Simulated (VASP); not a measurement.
# CuI (F-43m) in VASP: single point with PBE+U

Aim: the single point of CuI with PBE+U.

All numbers are computed with VASP 6.6.1; they aren't measurements. Logs are shortened: lines on timing, memory, paths and dates and some standing lists are left out, and cuts for length are marked.

### Step 1. The crystal as given

The structure is cubic, space group F-43m (No. 216). Conventional cell: a = 6.063 Å, b = 6.063 Å, c = 6.063 Å, α = 90.00°, β = 90.00°, γ = 90.00°. Around Cu (site symmetry -43m) lie 4 I at 2.63 Å. I (site symmetry -43m) has 4 Cu at 2.63 Å as nearest neighbours.

### Step 2. Single point, PBE+U, collinear spin, typed start

File INCAR:

```
SYSTEM = CuI
PREC = Accurate
ENCUT = 520
EDIFF = 1E-7
ISMEAR = -1
SIGMA = 0.1
LREAL = .FALSE.
LASPH = .TRUE.
NELM = 150
ALGO = Normal
ISIF = 2
LWAVE = .FALSE.
LCHARG = .TRUE.
ISPIN = 2
MAGMOM = 1 -1 0 0
LORBIT = 11
LMAXMIX = 4
LDAU = .TRUE.
LDAUTYPE = 2
LDAUL = 2 -1
LDAUU = 6.9 0
LDAUJ = 0 0
LDAUPRINT = 1
GGA = PE
LELF = .TRUE.
LVHAR = .TRUE.
NBANDS = 30
```

File KPOINTS:

```
Automatic mesh
0
G
  6 6 6
  0 0 0
```

File POSCAR:

```
CuI
1.0
    6.0630000000      3.0315000000      3.0315000000
    3.0315000000      6.0630000000      3.0315000000
    3.0315000000      3.0315000000      6.0630000000
Cu I
2 2
Direct
    0.3750000000      0.3750000000      0.3750000000
    0.8750000000      0.8750000000      0.8750000000
    0.0000000000      0.0000000000      0.0000000000
    0.5000000000      0.5000000000      0.5000000000
```

Potentials or basis: VASP PAW PBE potentials, release 64 (Cu, I).

Command:

```console
cat potpaw_PBE.64/Cu/POTCAR potpaw_PBE.64/I/POTCAR > POTCAR
mpirun -np 1 vasp_std > vasp.out
```

OUTCAR:

```text
SYSTEM = CuI
   PREC = Accurate
   ENCUT = 520
   EDIFF = 1E-7
   ISMEAR = -1
   LREAL = .FALSE.
   LASPH = .TRUE.
   NELM = 150
   ISIF = 2
   ISPIN = 2
   LORBIT = 11
   GGA = PE

 ion  position               nearest neighbor table
   1  0.375  0.375  0.375-   3 2.63   4 2.63   3 2.63   3 2.63
   2  0.875  0.875  0.875-   4 2.63   3 2.63   4 2.63   4 2.63
   3  0.000  0.000  0.000-   2 2.63   1 2.63   1 2.63   1 2.63
   4  0.500  0.500  0.500-   1 2.63   2 2.63   2 2.63   2 2.63

  LATTYP: Found a trigonal (rhomboedric) cell.
 ALAT       =     7.4256281552
 COS(alpha) =     0.8333333333

  Lattice vectors:

 A1 = (   6.0630000000,   3.0315000000,   3.0315000000)
 A2 = (   3.0315000000,   6.0630000000,   3.0315000000)
 A3 = (   3.0315000000,   3.0315000000,   6.0630000000)

Analysis of symmetry for initial positions (statically):
=====================================================================
 Subroutine PRICEL returns following result:

  LATTYP: Found a face centered cubic cell.
 ALAT       =     6.0630000000
[... 12 lines left out ...]
 Subroutine GETGRP returns: Found  6 space group operations
 (whereof  6 operations were pure point group operations)
 out of a pool of 12 trial point group operations.

The static configuration has the point symmetry C_3v.

Analysis of symmetry for dynamics (positions and initial velocities):
=====================================================================
 Subroutine PRICEL returns following result:

  LATTYP: Found a face centered cubic cell.
 ALAT       =     6.0630000000
[... 12 lines left out ...]
 Subroutine GETGRP returns: Found  6 space group operations
 (whereof  6 operations were pure point group operations)
 out of a pool of 12 trial point group operations.

The dynamic configuration has the point symmetry C_3v.

Analysis of structural, dynamic, and magnetic symmetry:
=====================================================================
 Subroutine PRICEL returns following result:

  LATTYP: Found a face centered cubic cell.
 ALAT       =     6.0630000000
[... 12 lines left out ...]
 Subroutine GETGRP returns: Found  6 space group operations
 (whereof  6 operations were pure point group operations)
 out of a pool of 12 trial point group operations.

The overall configuration has the point symmetry C_3v.

 Subroutine INISYM returns: Found  6 space group operations
 (whereof  6 operations are pure point group operations),
 and found     2 'primitive' translations

----------------------------------------------------------------------------------------

                                     Primitive cell

  volume of cell :      55.7189

  direct lattice vectors                    reciprocal lattice vectors
     0.000000000 -3.031500000  3.031500000     0.164934851 -0.164934851  0.164934851
    -3.031500000  0.000000000  3.031500000    -0.164934851  0.164934851  0.164934851
    -3.031500000 -3.031500000  0.000000000    -0.164934851 -0.164934851 -0.164934851

  length of vectors
     4.287188414  4.287188414  4.287188414     0.285675541  0.285675541  0.285675541

  position of ions in fractional coordinates (direct lattice)
     0.750000000  0.750000000  0.750000000
     1.000000000  0.000000000  0.000000000

  ion indices of the primitive-cell ions
   primitive index   ion index
                 1           1
                 2           4

[... 137 lines left out ...]
  o =  0.9521  v = -0.0000  0.0002 -0.0421 -0.0002  0.9991  0.0000  0.0000  0.0000  0.0000  0.0000      0.0000  0.0000  0.0000  0.0000  0.0000  0.0000  0.0000  0.0000  0.0000  0.0000
  o =  0.9521  v =  0.0000  0.0000  0.0000  0.0000  0.0000  0.0000  0.0002  0.0711 -0.0002  0.9975      0.0000  0.0000  0.0000  0.0000  0.0000  0.0000  0.0000  0.0000  0.0000  0.0000
  o =  0.9521  v =  0.0000  0.0000  0.0000  0.0000  0.0000  0.0002 -0.0001  0.9975 -0.0001 -0.0711      0.0000  0.0000  0.0000  0.0000  0.0000  0.0000  0.0000  0.0000  0.0000  0.0000
  o =  0.9590  v =  0.5774  0.5774  0.0000  0.5774  0.0000  0.0000  0.0000  0.0000  0.0000  0.0000      0.0000  0.0000  0.0000  0.0000  0.0000  0.0000  0.0000  0.0000  0.0000  0.0000
  o =  0.9590  v =  0.0000  0.0000  0.0000  0.0000  0.0000  0.5774  0.5774  0.0000  0.5774 -0.0000      0.0000  0.0000  0.0000  0.0000  0.0000  0.0000  0.0000  0.0000  0.0000  0.0000
  o =  0.9590  v = -0.1160 -0.6420  0.0000  0.7579  0.0003  0.0000  0.0000  0.0000  0.0000  0.0000      0.0000  0.0000  0.0000  0.0000  0.0000  0.0000  0.0000  0.0000  0.0000  0.0000
  o =  0.9590  v = -0.8082  0.5045  0.0003  0.3037 -0.0000  0.0000  0.0000  0.0000  0.0000  0.0000      0.0000  0.0000  0.0000  0.0000  0.0000  0.0000  0.0000  0.0000  0.0000  0.0000
  o =  0.9590  v =  0.0000  0.0000  0.0000  0.0000  0.0000 -0.0000  0.7071  0.0000 -0.7071 -0.0002      0.0000  0.0000  0.0000  0.0000  0.0000  0.0000  0.0000  0.0000  0.0000  0.0000
  o =  0.9590  v =  0.0000  0.0000  0.0000  0.0000  0.0000 -0.8165  0.4082  0.0002  0.4082 -0.0000      0.0000  0.0000  0.0000  0.0000  0.0000  0.0000  0.0000  0.0000  0.0000  0.0000

atom =   2  type =  1  l = 2

 onsite density matrix

spin component  1

  0.9590 -0.0000 -0.0000 -0.0000 -0.0000
 -0.0000  0.9590  0.0000 -0.0000 -0.0000
 -0.0000  0.0000  0.9521  0.0000 -0.0000
 -0.0000 -0.0000  0.0000  0.9590  0.0000
 -0.0000 -0.0000 -0.0000  0.0000  0.9521

spin component  2

  0.9590 -0.0000 -0.0000 -0.0000 -0.0000
 -0.0000  0.9590  0.0000 -0.0000 -0.0000
 -0.0000  0.0000  0.9521  0.0000 -0.0000
 -0.0000 -0.0000  0.0000  0.9590  0.0000
 -0.0000 -0.0000 -0.0000  0.0000  0.9521

 occupancies and eigenvectors

  o =  0.9521  v =  0.0000  0.0000  0.0000  0.0000  0.0000  0.0000  0.0002  0.0751 -0.0002  0.9972      0.0000  0.0000  0.0000  0.0000  0.0000  0.0000  0.0000  0.0000  0.0000  0.0000
  o =  0.9521  v =  0.0000  0.0000  0.0000  0.0000  0.0000 -0.0002  0.0001 -0.9972  0.0001  0.0751      0.0000  0.0000  0.0000  0.0000  0.0000  0.0000  0.0000  0.0000  0.0000  0.0000
  o =  0.9521  v = -0.0002  0.0001 -0.9761  0.0001 -0.2172  0.0000  0.0000  0.0000  0.0000  0.0000      0.0000  0.0000  0.0000  0.0000  0.0000  0.0000  0.0000  0.0000  0.0000  0.0000
  o =  0.9521  v = -0.0000  0.0002 -0.2172 -0.0001  0.9761  0.0000  0.0000  0.0000  0.0000  0.0000      0.0000  0.0000  0.0000  0.0000  0.0000  0.0000  0.0000  0.0000  0.0000  0.0000
  o =  0.9590  v =  0.0000  0.0000  0.0000  0.0000  0.0000  0.5774  0.5774  0.0000  0.5774 -0.0000      0.0000  0.0000  0.0000  0.0000  0.0000  0.0000  0.0000  0.0000  0.0000  0.0000
  o =  0.9590  v =  0.5774  0.5774 -0.0000  0.5774 -0.0000  0.0000  0.0000  0.0000  0.0000  0.0000      0.0000  0.0000  0.0000  0.0000  0.0000  0.0000  0.0000  0.0000  0.0000  0.0000
  o =  0.9590  v =  0.0000  0.0000  0.0000  0.0000  0.0000 -0.0000 -0.7071  0.0000  0.7071  0.0003      0.0000  0.0000  0.0000  0.0000  0.0000  0.0000  0.0000  0.0000  0.0000  0.0000
  o =  0.9590  v =  0.0000  0.0000  0.0000  0.0000  0.0000 -0.8165  0.4082  0.0003  0.4082 -0.0000      0.0000  0.0000  0.0000  0.0000  0.0000  0.0000  0.0000  0.0000  0.0000  0.0000
  o =  0.9590  v = -0.0000 -0.7071  0.0000  0.7071  0.0002  0.0000  0.0000  0.0000  0.0000  0.0000      0.0000  0.0000  0.0000  0.0000  0.0000  0.0000  0.0000  0.0000  0.0000  0.0000
  o =  0.9590  v = -0.8165  0.4082  0.0002  0.4082 -0.0000  0.0000  0.0000  0.0000  0.0000  0.0000      0.0000  0.0000  0.0000  0.0000  0.0000  0.0000  0.0000  0.0000  0.0000  0.0000

 number of electron      36.0000008 magnetization       0.0000000

 Free energy of the ion-electron system (eV)
  ---------------------------------------------------
  ext. energy  EPLUGINS =         0.00000000
  ---------------------------------------------------
  free energy    TOTEN  =        -7.59890110 eV

  energy without entropy =       -7.59889964  energy(sigma->0) =       -7.59890037

 E-fermi :   4.7742     XC(G=0):  -8.8570

 val. band max:        3.5775087027   @ k =   0.0000   0.0000   0.0000
 cond. band min:       5.7471148411   @ k =   0.0000   0.0000   0.0000
 fundamental gap:      2.1696061384
 Fermi energy:         4.7741533387

 spin component 1

 k-point     1 :       0.0000    0.0000    0.0000
  band No.  band energies     occupation
      1      -9.5508      1.00000
      2      -9.0310      1.00000
      3      -1.0707      1.00000
      4      -0.2828      1.00000
      5      -0.2828      1.00000
      6      -0.2827      1.00000
[... 1577 lines left out ...]
     29      15.1179      0.00000
     30      15.3200      0.00000

 [... further k-points ...]

------------------------ aborting loop because EDIFF is reached ----------------------------------------

  FORCE on cell =-STRESS in cart. coord.  units (eV):
  Direction    XX          YY          ZZ          XY          YZ          ZX
  --------------------------------------------------------------------------------------
  -------------------------------------------------------------------------------------
  Total        0.8348136      0.8348136      0.8348136     -0.0040724     -0.0040724     -0.0040724
  in kB       12.0023802     12.0023802     12.0023802     -0.0585498     -0.0585498     -0.0585498
  external PRESSURE =      12.0023802 kB  Pullay stress =       0.0000000 kB

 VOLUME and BASIS-vectors are now :
 -----------------------------------------------------------------------------
  energy-cutoff  :      520.00
  volume of cell :      111.44
      direct lattice vectors                 reciprocal lattice vectors
     6.063000000  3.031500000  3.031500000     0.247402276 -0.082467425 -0.082467425
     3.031500000  6.063000000  3.031500000    -0.082467425  0.247402276 -0.082467425
     3.031500000  3.031500000  6.063000000    -0.082467425 -0.082467425  0.247402276

 POSITION                                       TOTAL-FORCE (eV/Angst)
 -----------------------------------------------------------------------------------
      4.54725      4.54725      4.54725         0.000407      0.000407      0.000407
     10.61025     10.61025     10.61025         0.000407      0.000407      0.000407
      0.00000      0.00000      0.00000        -0.000407     -0.000407     -0.000407
      6.06300      6.06300      6.06300        -0.000407     -0.000407     -0.000407
 -----------------------------------------------------------------------------------
    total drift:                               -0.000096     -0.000096     -0.000096

  FREE ENERGIE OF THE ION-ELECTRON SYSTEM (eV)
  ---------------------------------------------------
  free  energy   TOTEN  =        -7.5989011031 eV

  energy  without entropy=       -7.5988996373  energy(sigma->0) =       -7.59890037

 total charge

# of ion       s       p       d       tot
------------------------------------------
    1        0.301   0.242   9.539  10.081
    2        0.301   0.242   9.539  10.081
    3        1.493   2.791   0.038   4.322
    4        1.493   2.791   0.038   4.322
--------------------------------------------------
tot          3.588   6.065  19.154  28.806

 magnetization (x)

# of ion       s       p       d       tot
------------------------------------------
    1       -0.000  -0.000   0.000   0.000
    2        0.000   0.000  -0.000  -0.000
    3        0.000  -0.000  -0.000  -0.000
    4       -0.000   0.000   0.000   0.000
--------------------------------------------------
tot          0.000   0.000   0.000   0.000
```

Run time: 11 min. Hardware: 1 thread of Intel Xeon Platinum 8488C (Sapphire Rapids), shared host; peak memory 0.65 GiB.

What came out:

```
Free energy                                           : -7.5989 eV
Pressure                                              : 1.2 GPa
Band gap on the k mesh                                : 2.17 eV
Net moment                                            : 0.00 μB per cell
Valence electrons inside the program's atomic spheres : Cu 10.08; I 4.32
```

Levels at points of the mesh, in eV from the valence-band top:
Spin up:
```csv
k point,band 16,band 17,band 18,band 19,band 20,band 21
"(0.00, 0.00, 0.00)",0.00,0.00,0.00,2.17,3.14,5.88
"(0.50, 0.00, 0.00)",-1.71,-1.33,-1.33,4.06,4.06,5.52
"(0.50, 0.50, 0.00)",-1.89,-0.74,-0.74,3.14,3.47,3.74
"(0.50, 0.50, 0.50)",-0.39,-0.39,-0.39,3.29,3.29,6.38
```
Spin down:
| k point | band 15 | band 16 | band 17 | band 18 | band 19 | band 20 | band 21 | band 22 |
| --- | --- | --- | --- | --- | --- | --- | --- | --- |
| (0.00, 0.00, 0.00) | -0.74 | 0.00 | 0.00 | 0.00 | 2.17 | 3.14 | 5.88 | 5.88 |
| (0.50, 0.00, 0.00) | -1.71 | -1.71 | -1.33 | -1.33 | 4.06 | 4.06 | 5.52 | 5.52 |
| (0.50, 0.50, 0.00) | -1.89 | -1.89 | -0.74 | -0.74 | 3.14 | 3.47 | 3.74 | 6.27 |
| (0.50, 0.50, 0.50) | -0.39 | -0.39 | -0.39 | -0.39 | 3.29 | 3.29 | 6.38 | 6.38 |

Eigenvalues of the final occupation matrices:
```csv
site,spin,trace,eigenvalues
site 1 d,1,4.78,0.95 0.95 0.96 0.96 0.96
site 1 d,2,4.78,0.95 0.95 0.96 0.96 0.96
site 2 d,1,4.78,0.95 0.95 0.96 0.96 0.96
site 2 d,2,4.78,0.95 0.95 0.96 0.96 0.96
```

Caveat: spin-orbit coupling is left out, which moves the levels of the heavy elements. The state reached can hang on the start; a lower one may exist.
